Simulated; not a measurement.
Relaxed bulk InSb:

Space group P6_3mc (No. 186). a = 4.680 Å, b = 4.680 Å, c = 7.701 Å, α = 90.00°, β = 90.00°, γ = 120.00°
| atom | site | symmetry | x | y | z |
| --- | --- | --- | --- | --- | --- |
| In | 2b | 3m. | 0.6667 | 0.3333 | 0.9879 |
| Sb | 2b | 3m. | 0.6667 | 0.3333 | 0.3621 |

Miller indices refer to the conventional cell of Cmc2_1 (No. 36), a = 4.680 Å, b = 8.106 Å, c = 7.701 Å, α = 90.00°, β = 90.00°, γ = 90.00°.

Consider the (010) slab of 6 planes, 9.5 Å thick with 15 Å of vacuum as cut; outer planes InSb (top) and InSb (bottom), all atoms relaxed.

All numbers below come from an electronic-structure code, DFT PBE, scalar-relativistic, plane waves, PAW. Plane waves to 420 eV, a k mesh through Γ of 8×5×1 on the computed 12-atom cell and Gaussian smearing (0.10 eV); no spin polarisation. The cell repeats along c with a dipole correction in the vacuum.

Q: Estimate the surface energy (mean of both faces).

A: 0.29 J/m².

Q: The top two planes lie 1.351 Å apart in the bulk. How does relaxation change this?

A: The spacing becomes 1.145 Å (-15.3 %), and the top plane rumples by 0.981 Å.

Spin-orbit coupling is left out, which matters for the bands of heavy elements. An odd mesh misses points on the zone edge, so a gap read on it can be too wide. Gaps are read on the k points sampled, so a band crossing between them can be missed.

The reference crystal is a form of InSb, which isn't its usual structure.

Wall-clock times, where recorded: PBE cell relaxation (4 atoms), 2.7 min on one thread of Intel Xeon Platinum 8488C (Sapphire Rapids); PBE single point (2 runs, 4 to 12 atoms), 1.7 to 6.4 min each on one thread of Intel Xeon at 2.5 GHz (Skylake/Cascade Lake); PBE relaxation (12 atoms), 40 min on one thread of Intel Xeon at 2.5 GHz (Skylake/Cascade Lake). This isn't a like-for-like benchmark. The hosts were shared, so the times are rough. The program was a development build.
